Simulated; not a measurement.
# CuO under changes of volume

One of the cells (11.053 Å³/atom); the others are scaled copies at fixed shape and fractional positions:

```
CELL_PARAMETERS angstrom
1.99097 -2.15355 0.00000
1.99097 2.15355 0.00000
0.00000 0.00000 5.15593
ATOMIC_POSITIONS crystal
Cu 0.50000 0.00000 0.00000
Cu 0.00000 0.50000 0.50000
O 0.50000 0.50000 0.25000
O 0.50000 0.50000 0.75000
```

Measurements of this composition are mostly on another form, of space group No. 15.

```yaml
Program: an electronic-structure code
Functional: r2SCAN
Potentials_or_basis: built-in PAW
Cutoff: "500 eV (not typed: the program's choice for these potentials)"
k_mesh: 9 × 9 × 5
Occupations: fermi-dirac, width 0.05 eV
Spin: no spin polarisation
```

```csv
volume (Å³/atom),energy over the lowest point (meV/atom),pressure (GPa)
10.390,5.57,6.0
10.611,0.14,2.0
10.832,0.00,-1.7
11.053,4.58,-4.9
11.274,?,?
11.496,25.85,-10.3
11.717,41.68,-12.6
```

Q: What does the run at 11.274 Å³/atom give?

A: Energy over the lowest point 13.34 meV/atom; pressure -7.7 GPa.

Worked out: A Birch-Murnaghan fit of order 3 (a polynomial in V^(-2/3)) to the other rows has its minimum at 10.73 Å³/atom with B0 = V·E''(V) = 175 GPa and B' = 4.6 at fixed shape and positions, which overstates the stiffness. It gives 13.32 meV/atom at 11.274 Å³/atom, against the run's 13.34, and -dE/dV = -7.7 GPa, against -7.7.

Energies are extrapolated to zero smearing.

Caveats: the run has no spin polarisation; the PAW data sets come from PBE, with cores solved anew for the run's functional, which leaves a small shift of forces and pressure.

Time and hardware: 7 timed runs behind this (r2SCAN single point; inputs of 4 atoms) needed 6.9 to 9.2 s of wall time each (median 8 s), on 2 threads of Arm Neoverse V2. Launch command: `dft run input.yaml --threads 2 --pin off --max-ram 5632MiB --backend cpu --events-out ev --progress --plain --runs-dir out`. The hosts were shared with other jobs. The program was a development build.
